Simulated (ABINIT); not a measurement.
Here is an ABINIT 10.8.3 (patched build) calculation.

The input run.abi:

```
# Pseudopotentials
pp_dirpath "./"
pseudos "Sr.upf, Si.upf"

# Structure
acell 11.6374683434 11.6374683434 7.6344935435
rprim
     0.3921547588    -0.9198992582     0.0000000000
     0.3921547588     0.9198992582     0.0000000000
     0.0000000000     0.0000000000     1.0000000000
ntypat 2
znucl 38 14
natom 4
typat 1 1 2 2
xred
     0.3463240000     0.6240680000     0.2426300000
     0.6317150000     0.3495030000     0.7087230000
     0.0596640000     0.9189070000     0.2658130000
     0.9619180000     0.1089160000     0.7450790000
chkprim 0
chksymtnons 0
tolsym 1.0e-6

# Plane-wave basis
ecut 28.0

# k points
kptopt 1
ngkpt 4 4 5
nshiftk 1
shiftk 0.0 0.0 0.0

# Exchange and correlation
ixc -116133

# Bands and occupations
nband 18
occopt 3
tsmear 0.05 eV

# SCF cycle
nstep 100
tolvrs 1.0e-10

# Output
iomode 3
prtwf 0
prtden 0
prteig 0
prtebands 0
enunit 1
```

Potentials or basis: PseudoDojo NC SR PBEsol v0.4.1 standard.

Run with:

```bash
$ abinit run.abi > log 2>&1
```

(1) Predict the largest force.

(2) What does it give for the pressure?

(3) What does it give for the band gap on the k mesh?

Answers

(1) 1.387 eV/Å.

(2) -1.5 GPa.

(3) none (metal or under the smearing width).

Caveat: the cutoff is short for stress, so the pressure is rough.

Run time: the PBEsol single point behind this (4 atoms in its input) took 2.6 min on one thread of Intel Xeon Platinum 8488C (Sapphire Rapids). The host was shared with other jobs, which can slow a run.
